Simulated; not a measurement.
## YbZn: convergence with smearing width

YbZn:

```xyz
2
Lattice="3.6118 0.0000 0.0000 0.0000 3.6118 0.0000 0.0000 0.0000 3.6118" Properties=species:S:1:pos:R:3 pbc="T T T"
Yb    0.0000    0.0000    0.0000
Zn    1.8059    1.8059    1.8059
```

The cell comes from a database or a generator and needn't be the stable form of this composition.

| Quantity | Value |
| --- | --- |
| Program | unnamed code |
| Task | convergence study |
| Functional | r2SCAN |
| Potentials or basis | built-in PAW |
| Cutoff | 500 eV (not typed: the program's choice for these potentials) |
| k mesh | 6 × 6 × 6 |
| Occupations | fermi-dirac, width 0.3 eV |
| Spin | collinear spin, ferromagnetic start |
| Starting moments | [1.0, 0.0] μB |

These are the settings of the first run; the series varies smearing width, with any setting tied to it.

Hardware: 2 threads of Arm Neoverse V1, on a shared host.

Task: The values tried are 0.3 eV, 0.2 eV, 0.15 eV, 0.1 eV, 0.05 eV, 0.025 eV, 0.01 eV, 0.005 eV, loosest first. From which on does the absolute moment stay within 0.02 μB of the tightest run that finished?

Result: From 0.01 eV on.

```csv
smearing width,"energy less the tightest run, at zero smearing (meV/atom)",pressure (GPa),absolute moment (μB),SCF cycles,CPU time (s),peak memory (GiB)
0.3 eV,-19.20,-2.17,0.00,22,21,0.45
0.2 eV,-1.86,-2.24,0.00,23,21,0.45
0.15 eV,3.88,-2.31,0.00,27,25,0.45
0.1 eV,4.74,-2.43,0.08,36,33,0.44
0.05 eV,0.84,-2.60,0.00,41,35,0.44
0.025 eV,-0.24,-2.65,0.00,27,25,0.44
0.01 eV,-0.07,-2.65,0.04,28,25,0.45
0.005 eV,0.00,-2.64,0.04,21,19,0.44
```

Against the tightest run, the energy stays within 1 meV/atom from 0.05 eV on; the pressure stays within 0.1 GPa from 0.05 eV on. Narrower smearing needs a denser k mesh, so at a fixed mesh the narrowest width isn't the most accurate. The tightest run that finished is the yardstick and may itself not be fully converged.

Caveat, for the tightest run too: the magnetic or orbital state may not be the lowest; the PAW data sets come from PBE, with cores solved anew for the run's functional, which leaves a small shift of forces and pressure; the starting moments weren't kept. The state reached can hang on the start; a lower one may exist.
